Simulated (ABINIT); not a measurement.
# Ga2AsP (R3m) in ABINIT: reference runs

How does Ga2AsP come out in PBE? The cell is run as given.

All numbers are computed with ABINIT 10.8.3 (patched build); they aren't measurements. Logs are shortened: lines on timing, memory, paths and dates and some standing lists are left out, and cuts for length are marked. The log counts tension as positive stress, the text compression.

## 1. The crystal as given

Symmetry: R3m, No. 160, trigonal system. The conventional cell has a = 3.930 Å, b = 3.930 Å, c = 19.252 Å, α = 90.00°, β = 90.00°, γ = 120.00°. As (site symmetry 3m) is surrounded by 4 Ga at 2.42 to 2.45 Å. Around Ga (site symmetry 3m) lie 1 P at 2.36 Å and 3 As at 2.42 Å. Ga (site symmetry 3m) has 3 P at 2.39 Å and 1 As at 2.45 Å as nearest neighbours. P (site symmetry 3m) is surrounded by 4 Ga at 2.36 to 2.39 Å.

The cell comes from a database or a generator and needn't be the stable form of this composition.

## 2. Single point, PBE

Contents of run.abi:

```
# Pseudopotentials
pp_dirpath "./"
pseudos "As.GGA_PBE-JTH.xml, Ga.GGA_PBE-JTH.xml, P.GGA_PBE-JTH.xml"

# Structure
structure "poscar:POSCAR"
natom 4

# Plane-wave basis
ecut 20.0
pawecutdg 40.0

# k points
kptopt 1
ngkpt 8 8 8
nshiftk 1
shiftk 0.0 0.0 0.0

# Exchange and correlation
ixc 11

# Bands and occupations
nband 28
occopt 3
tsmear 0.05 eV

# SCF cycle
nstep 100
tolvrs 1.0e-9

# Output
iomode 3
prtwf 0
prtden 0
prteig 0
prtebands 0
enunit 2
```

Contents of POSCAR:

```
Ga2AsP
1.0
    1.9651094380      1.1345564630      6.4172648725
   -1.9651094380      1.1345564630      6.4172648725
    0.0000000000     -2.2691129260      6.4172648725
As Ga P
1 2 1
Direct
    0.8750665300      0.8750665300      0.8750665300  As
    0.4975089600      0.4975089600      0.4975089600  Ga
    0.0024443000      0.0024443000      0.0024443000  Ga
    0.3749802200      0.3749802200      0.3749802200  P
```

Potentials or basis: JTH PAW PBE v2.0.

Run with:

```bash
$ abinit run.abi > log 2>&1
```

run.abo:

```text
.Version 10.8.3 of ABINIT
 Symmetries : space group R3 m (#160); Bravais hR (rhombohedral)
================================================================================
 Values of the parameters that define the memory need of the present run
     intxc =       0    ionmov =       0      iscf =      17    lmnmax =      18
     lnmax =       6     mgfft =      54  mpssoang =       3    mqgrid =    3001
     natom =       4  nloc_mem =       2    nspden =       1   nspinor =       1
    nsppol =       1      nsym =       6    n1xccc =       1    ntypat =       3
    occopt =       3   xclevel =       2
       mpw =        2496          nfft =      157464          nkpt =          65
 PAW method is used; the additional fine FFT grid is defined by:
   mgfftf=        75    nfftf =    421875
================================================================================
================================================================================

--------------------------------------------------------------------------------
------------- Echo of variables that govern the present computation ------------
--------------------------------------------------------------------------------
 -outvars: echo values of preprocessed input variables --------
            acell      1.0000000000E+00  1.0000000000E+00  1.0000000000E+00 Bohr
              amu      7.49215900E+01  6.97230000E+01  3.09737620E+01
             ecut      2.00000000E+01 Hartree
           enunit           2
                       outvar_i_n : Printing only first  50 k-points.
              ixc          11
                       outvar_i_n : Printing only first  50 k-points.
         kptrlatt        8    0    0      0    8    0      0    0    8
          kptrlen      5.94162983E+01
            natom           4
            nband          28
            ngfft          54      54      54
          ngfftdg          75      75      75
             nkpt          65
            nstep         100
             nsym           6
           ntypat           3
                       prtocc : prtvol=0, do not print more k-points.
           occopt           3
        pawecutdg      4.00000000E+01 Hartree
         pawxcdev           0
           prtden           0
        prtebands           0
           prteig           0
            prtwf           0
            rprim      3.7135186453E+00  2.1440009894E+00  1.2126873086E+01
                      -3.7135186453E+00  2.1440009894E+00  1.2126873086E+01
                       0.0000000000E+00 -4.2880019789E+00  1.2126873086E+01
          spgroup         160
           tolvrs      1.00000000E-09
           tsmear      1.83746611E-03 Hartree
            typat      1  2  2  3
           useylm           1
                       outvars : Printing only first  50 k-points.
           xangst      2.7308038722E-17 -3.0387690513E-17  1.6846601112E+01
                      -5.3655840696E-17  7.1552705811E-17  9.5779403183E+00
                       6.3014590972E-20 -6.6239172912E-20  4.7057161584E-02
                      -2.8036392532E-17 -1.8896637352E-17  7.2190421811E+00
            xcart      5.1604714220E-17 -5.7424412669E-17  3.1835462254E+01
                      -1.0139484397E-16  1.3521501755E-16  1.8099684052E+01
                       1.1908031887E-19 -1.2517389561E-19  8.8925147656E-02
                      -5.2981103444E-17 -3.5709469296E-17  1.3642012614E+01
             xred      8.7506653000E-01  8.7506653000E-01  8.7506653000E-01
                       4.9750896000E-01  4.9750896000E-01  4.9750896000E-01
                       2.4443000000E-03  2.4443000000E-03  2.4443000000E-03
                       3.7498022000E-01  3.7498022000E-01  3.7498022000E-01
            znucl       33.00000   31.00000   15.00000

================================================================================

 chkinp: Checking input parameters for consistency.

================================================================================
== DATASET  1 ==================================================================

--- !DatasetInfo
iteration_state: {dtset: 1, }
dimensions: {natom: 4, nkpt: 65, mband: 28, nsppol: 1, nspinor: 1, nspden: 1, mpw: 2496, }
cutoff_energies: {ecut:  20.0, pawecutdg:  40.0, }
electrons: {nelect:   4.60000000E+01, charge:   0.00000000E+00, occopt:   3.00000000E+00, tsmear:   1.83746611E-03, }
meta: {optdriver: 0, ionmov: 0, optcell: 0, iscf: 17, paral_kgb: 0, }
...

 Exchange-correlation functional for the present dataset will be:
  GGA: Perdew-Burke-Ernzerhof functional - ixc=11
  J.P.Perdew, K.Burke, M.Ernzerhof, PRL 77, 3865 (1996)

 Real(R)+Recip(G) space primitive vectors, cartesian coordinates (Bohr,Bohr^-1):
 R(1)=  3.7135186  2.1440010 12.1268731  G(1)=  0.1346432  0.0777363  0.0274872
[... 114 lines left out ...]

================================================================================

 ----iterations are completed or convergence reached----

 Mean square residual over all n,k,spin=   43.576E-09; max=  24.004E-06
 reduced coordinates (array xred) for    4 atoms
       0.875066530000      0.875066530000      0.875066530000
       0.497508960000      0.497508960000      0.497508960000
       0.002444300000      0.002444300000      0.002444300000
       0.374980220000      0.374980220000      0.374980220000
 rms dE/dt=  8.2854E-03; max dE/dt=  8.4995E-03; dE/dt below (all hartree)
    1      -0.009170852551     -0.009170852551     -0.009170852551
    2       0.008499544876      0.008499544876      0.008499544876
    3      -0.007544266888     -0.007544266888     -0.007544266888
    4       0.007831134705      0.007831134705      0.007831134705

 cartesian coordinates (angstrom) at end:
    1      0.00000000000000    -0.00000000000000    16.84660111220840
    2     -0.00000000000000     0.00000000000000     9.57794031828602
    3      0.00000000000000    -0.00000000000000     0.04705716158356
    4     -0.00000000000000    -0.00000000000000     7.21904218106496

 cartesian forces (hartree/bohr) at end:
    1      0.00000000000000    -0.00000000000000     0.00074831677728
    2      0.00000000000000     0.00000000000000    -0.00070881048886
    3      0.00000000000000     0.00000000000000     0.00061418610307
    4     -0.00000000000000    -0.00000000000000    -0.00065369239149
 frms,max,avg= 3.9443299E-04 7.4831678E-04   0.000E+00  0.000E+00  7.925E-06 h/b

 cartesian forces (eV/Angstrom) at end:
    1      0.00000000000000    -0.00000000000000     0.03847999584110
    2      0.00000000000000     0.00000000000000    -0.03644850081068
    3      0.00000000000000     0.00000000000000     0.03158271925655
    4     -0.00000000000000    -0.00000000000000    -0.03361421428696
 frms,max,avg= 2.0282560E-02 3.8479996E-02   0.000E+00  0.000E+00  4.075E-04 e/A
 length scales=  1.000000000000  1.000000000000  1.000000000000 bohr
              =  0.529177210544  0.529177210544  0.529177210544 angstroms
 Fermi (or HOMO) energy (hartree) =   0.19613   Average Vxc (hartree)=  -0.33722
 Eigenvalues (hartree) for nkpt=  65  k points:
 kpt#   1, nband= 28, wtk=  0.00195, kpt=  0.0000  0.0000  0.0000 (reduced coord)
  -1.10997   -1.10985   -1.10985   -1.10955   -1.10955   -0.36998   -0.36766   -0.36766
  -0.36514   -0.36514   -0.36409   -0.36233   -0.36233   -0.35965   -0.35965   -0.28940
  -0.21861   -0.06975    0.12910    0.12910    0.17291    0.17684    0.17684    0.21328
   0.22313    0.31178    0.31178    0.31511
      occupation numbers for kpt#   1
   2.00000    2.00000    2.00000    2.00000    2.00000    2.00000    2.00000    2.00000
   2.00000    2.00000    2.00000    2.00000    2.00000    2.00000    2.00000    2.00000
   2.00000    2.00000    2.00000    2.00000    1.99999    1.99994    1.99994    0.00018
   0.00000    0.00000    0.00000    0.00000
 prteigrs : prtvol=0 or 1, do not print more k-points.

 Fermi (or HOMO) energy (eV) =   5.33708   Average Vxc (eV)=  -9.17617
 Eigenvalues (   eV  ) for nkpt=  65  k points:
 kpt#   1, nband= 28, wtk=  0.00195, kpt=  0.0000  0.0000  0.0000 (reduced coord)
 -30.20391  -30.20053  -30.20053  -30.19229  -30.19229  -10.06774  -10.00464  -10.00464
  -9.93591   -9.93591   -9.90735   -9.85942   -9.85942   -9.78658   -9.78658   -7.87508
  -5.94879   -1.89803    3.51303    3.51303    4.70512    4.81213    4.81213    5.80375
   6.07166    8.48388    8.48388    8.57469
 prteigrs : prtvol=0 or 1, do not print more k-points.

--- !EnergyTerms
iteration_state     : {dtset: 1, }
comment             : Components of total free energy in Hartree
kinetic             :  1.63105646083026E+01
hartree             :  9.43995399444239E+01
xc                  : -7.64003915572835E+00
Ewald energy        : -1.42373258028876E+02
psp_core            :  5.64690281036326E+00
local_psp           : -2.44919725742646E+02
PAW spherical_terms : -1.69139675913524E-01
internal            : -2.78745155240074E+02
'-kT*entropy'       : -1.63653339348364E-08
total_energy        : -2.78745155256439E+02
total_energy_eV     : -7.58504208387890E+03
...

--- !EnergyTermsDC
iteration_state     : {dtset: 1, }
comment             : '"Double-counting" decomposition of free energy'
band_energy         : -1.86561011643796E+01
Ewald energy        : -1.42373258028876E+02
psp_core            :  5.64690281036326E+00
xc_dc               : -9.27621606435359E+01
PAW spherical_terms : -3.06005366228323E+01
internal            : -2.78745153649260E+02
'-kT*entropy'       : -1.63653339348364E-08
total_energy_dc     : -2.78745153665626E+02
total_energy_dc_eV  : -7.58504204059066E+03
...

--- !EnergyTermsWithPAWCore
iteration_state     : {dtset: 1, }
comment             : 'Components of total free energy, including PAW core contributions'
Total energy        : -6.49121858326925E+03
Total energy DC     : -6.49121858167843E+03
Total energy (eV)   : -1.76635056076429E+05
Total energy DC (eV): -1.76635056033141E+05
...

 Cartesian components of stress tensor (hartree/bohr^3)
  sigma(1 1)= -9.15881541E-05  sigma(3 2)=  0.00000000E+00
  sigma(2 2)= -9.15881538E-05  sigma(3 1)=  0.00000000E+00
  sigma(3 3)= -9.40568922E-05  sigma(2 1)=  0.00000000E+00

-Cartesian components of stress tensor (GPa)         [Pressure=  2.7188E+00 GPa]
- sigma(1 1)= -2.69461652E+00  sigma(3 2)=  0.00000000E+00
- sigma(2 2)= -2.69461652E+00  sigma(3 1)=  0.00000000E+00
- sigma(3 3)= -2.76724931E+00  sigma(2 1)=  0.00000000E+00

== END DATASET(S) ==============================================================
================================================================================

 -outvars: echo values of variables after computation  --------
            acell      1.0000000000E+00  1.0000000000E+00  1.0000000000E+00 Bohr
           etotal     -2.7874515367E+02
            fcart      5.8359345795E-20 -2.8637264256E-20  7.4831677728E-04
                       1.0465483461E-19  2.3056686446E-19 -7.0881048886E-04
                       5.9576931344E-20  2.3246782224E-20  6.1418610307E-04
                      -2.2259111175E-19 -2.2517638243E-19 -6.5369239149E-04
            rprim      3.7135186453E+00  2.1440009894E+00  1.2126873086E+01
                      -3.7135186453E+00  2.1440009894E+00  1.2126873086E+01
                       0.0000000000E+00 -4.2880019789E+00  1.2126873086E+01
           strten     -9.1588154089E-05 -9.1588153810E-05 -9.4056892250E-05
                       0.0000000000E+00  0.0000000000E+00  0.0000000000E+00
           xangst      2.7308038722E-17 -3.0387690513E-17  1.6846601112E+01
                      -5.3655840696E-17  7.1552705811E-17  9.5779403183E+00
                       6.3014590972E-20 -6.6239172912E-20  4.7057161584E-02
                      -2.8036392532E-17 -1.8896637352E-17  7.2190421811E+00
             xred      8.7506653000E-01  8.7506653000E-01  8.7506653000E-01
                       4.9750896000E-01  4.9750896000E-01  4.9750896000E-01
                       2.4443000000E-03  2.4443000000E-03  2.4443000000E-03
                       3.7498022000E-01  3.7498022000E-01  3.7498022000E-01
 Calculation completed.
```

It took 7.5 min on 1 thread of Arm Neoverse V1, shared host; peak memory 0.36 GiB.

Results:

```yaml
Free_energy: -7585.0420 eV
Pressure: 2.7 GPa
Largest_force: 0.038 eV/Å
Band_gap_on_the_k_mesh: 0.99 eV, direct
Valence_electrons_inside_the_program's_atomic_spheres: As 12.74; Ga 11.09, 11.06; P 1.58
```

Forces in eV/Å, atoms in the order of the input:
```
As   0.000  0.000  0.038
Ga   0.000  0.000 -0.036
Ga   0.000  0.000  0.032
P    0.000  0.000 -0.034
```

A k mesh can miss the band edges. As with any semilocal functional, this PBE gap is likely too small.
